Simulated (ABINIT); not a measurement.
## TaAl3: equation of state with PBE

Crystal: TaAl3.

```
CELL_PARAMETERS angstrom
-1.92060 1.92060 4.27010
1.92060 -1.92060 4.27010
1.92060 1.92060 -4.27010
ATOMIC_POSITIONS crystal
Ta 0.50000 0.50000 0.00000
Al 0.25000 0.75000 0.50000
Al 0.75000 0.25000 0.50000
Al 0.00000 0.00000 0.00000
```

* Program: ABINIT 10.8.3 (patched build)
* Task: equation of state
* Functional: PBE
* Potentials or basis: JTH PAW PBE v2.0
* Cutoff: 517 eV
* k mesh: 10 × 10 × 10
* Occupations: fermi-dirac, width 0.05 eV
* Spin: no spin polarisation
* Fine-grid cutoff: 1034.03 eV
* Exchange and correlation inside the PAW spheres: full angular mesh (pawxcdev 0, this build's default; the released program takes 1)

| Quantity | Value |
| --- | --- |
| Equilibrium volume | 15.94 Å³/atom |
| Bulk modulus at fixed shape and positions | 132 GPa |
| Pressure derivative of the bulk modulus | 4.1 |

Energy against volume, from the lowest point:
```tsv
volume (Å³/atom)	energy (meV/atom)
14.806	37.56
15.121	18.77
15.436	6.66
15.751	0.60
16.066	0.00
16.381	4.36
16.696	13.18
```

Wall time 11 min on 1 thread of Arm Neoverse V1 (shared host), peak memory 0.28 GiB.

Caveat: pressures at fixed basis lie under the slope of the energies; the cell was scaled at fixed shape and fractional positions, which overstates the stiffness of a crystal with free parameters, most of all of layers and chains. The run has no spin-orbit coupling, so splittings on Ta are missing.
